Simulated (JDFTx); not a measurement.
CuI under changes of volume

One of the cells (28.515 Å³/atom); the others are scaled copies at fixed shape and fractional positions:

```
I Cu
1.0
     4.31000    0.00000    0.00000
    -2.15500    3.73257    0.00000
     0.00000    0.00000    7.09000
I Cu
2 2
Direct
  0.66667 0.33333 0.88500
  0.33333 0.66667 0.38500
  0.66667 0.33333 0.50000
  0.33333 0.66667 0.00000
```

Measurements of this composition are mostly on another form, of space group No. 216.

- Program: JDFTx 1.7.0 (patched build)
- Functional: PBEsol
- Potentials or basis: PseudoDojo-SR-PBEsol-0.4.1-standard with smoothed tails
- Cutoff: 1252 eV
- Density cutoff: 10014 eV
- k mesh: 7 × 7 × 4
- Occupations: fermi-dirac, width 0.05 eV
- Spin: no spin polarisation

| volume (Å³/atom) | energy over the lowest point (meV/atom) | pressure (GPa) | gap on the mesh (eV) | largest force (eV/Å) |
| --- | --- | --- | --- | --- |
| 26.804 | 0.00 | -0.7 | 1.13 | 0.211 |
| 27.374 | 3.96 | -1.6 | 1.07 | 0.184 |
| 27.945 | 10.92 | -2.4 | 1.02 | 0.159 |
| 28.515 | 20.50 | -3.0 | 0.97 | 0.136 |
| 29.085 | 32.36 | -3.6 | 0.92 | 0.115 |
| 29.655 | 46.20 | -4.2 | 0.88 | 0.095 |
| 30.226 | ? | ? | ? | ? |

**Question.** What does the run at 30.226 Å³/atom give?

**Answer.** Energy over the lowest point 61.77 meV/atom; pressure -4.6 GPa; gap on the mesh 0.84 eV; largest force 0.077 eV/Å.

Worked out: A Birch-Murnaghan fit of order 3 (a polynomial in V^(-2/3)) to the other rows has its minimum at 26.44 Å³/atom, just outside them, with B0 = V·E''(V) = 49 GPa and B' = 5.3 at fixed shape and positions, which overstates the stiffness. It gives 61.80 meV/atom at 30.226 Å³/atom, against the run's 61.77, and -dE/dV = -4.6 GPa, against -4.6. A straight line through the other rows of the gap, of slope -2.47 eV per unit of ln V (its deformation potential), extrapolates to 0.83 eV, against the run's 0.84.

Energies are extrapolated to zero smearing.

Caveats: spin-orbit coupling is left out, which moves the levels of the heavy elements.

Cost: 7 timed runs behind this (PBEsol equation of state; inputs of 4 atoms) took 4.2 to 5.1 min of wall time each (median 4.5 min), on one thread of Intel Xeon 6975P-C (Granite Rapids). Launch command: `jdftx -c 1 -i CuI.in -o CuI.out`. The hosts were shared, so the times are rough.
